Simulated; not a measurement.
## Energy ranking of SnP3 structures

The calculation used an electronic-structure code, DFT PBE, scalar-relativistic, plane waves, PAW. All cells share a 420 eV cutoff and Γ-centred k meshes spaced at most 0.3 Å⁻¹ (0.19 for metals, 2π included).

These are static lattice energies at zero pressure. Only the structures computed here compete, so a lower one can exist. For metals, differences of a few meV/atom aren't resolved. No run is spin-polarised.

```
#                             started from         space group  atoms  V (Å³/atom)  ΔE (meV/atom)  gap on mesh (eV)
1                            database cell      R-3m (No. 166)      8         21.6              0              0.00
2  sites of a reported LaBr3 cell, changed  P6_3/mmc (No. 194)      8         19.1            329              0.00
3                            a random cell       P-6 (No. 174)      4         27.9            404              0.00
4                        Cu3Au (L1_2) type     Pm-3m (No. 221)      4         18.2            739              0.00
5                                 A15 type     Pm-3n (No. 223)      8         18.2            782              0.00
6                                ReO3 type     Pm-3m (No. 221)      4         34.1           1565              0.00
```

The lowest structure: Space group R-3m (No. 166), trigonal, a = 7.443 Å, c = 10.826 Å. Sn has 3 P at 2.71 Å and 3 P at 2.97 Å; around P lie 2 P at 2.24 Å. Its energy against the elements is -0.04 eV/atom. Formation energies are uncorrected and refer to the lowest elemental structures computed at the same level.

```cif
data_structure
_symmetry_space_group_name_H-M 'R-3m:H'
_symmetry_Int_Tables_number 166
_cell_length_a 7.4430
_cell_length_b 7.4430
_cell_length_c 10.8260
_cell_angle_alpha 90.000
_cell_angle_beta 90.000
_cell_angle_gamma 120.000
_cell_volume 519.39
loop_
_atom_site_label
_atom_site_type_symbol
_atom_site_symmetry_multiplicity
_atom_site_Wyckoff_symbol
_atom_site_fract_x
_atom_site_fract_y
_atom_site_fract_z
_atom_site_occupancy
Sn1 Sn 6 c 0.33333 0.66667 0.92032 1
P1 P 18 h 0.51352 0.48648 0.28481 1
```

The second: Space group P6_3/mmc (No. 194), hexagonal, a = 7.317 Å, c = 3.302 Å. Around Sn lie 6 P at 2.89 Å, 2 Sn at 3.30 Å and 6 P at 3.67 Å; P has 4 P at 2.48 Å.

Which structure would take over first under pressure, if all were incompressible?

Number 2, P6_3/mmc (No. 194), has the least ΔE/ΔV: 329 meV/atom over 21.64 − 19.14 Å³/atom, about 21 GPa. This crude estimate ignores compression.

Timing: 11 of the runs behind this (inputs of 2 to 8 atoms) took 5.6 s to 6 min of wall time each (median 30 s), on 1 to 4 threads of Arm Neoverse V1 or Intel Xeon 6975P-C (Granite Rapids), where recorded. Some hosts were shared, and the program was a development build.
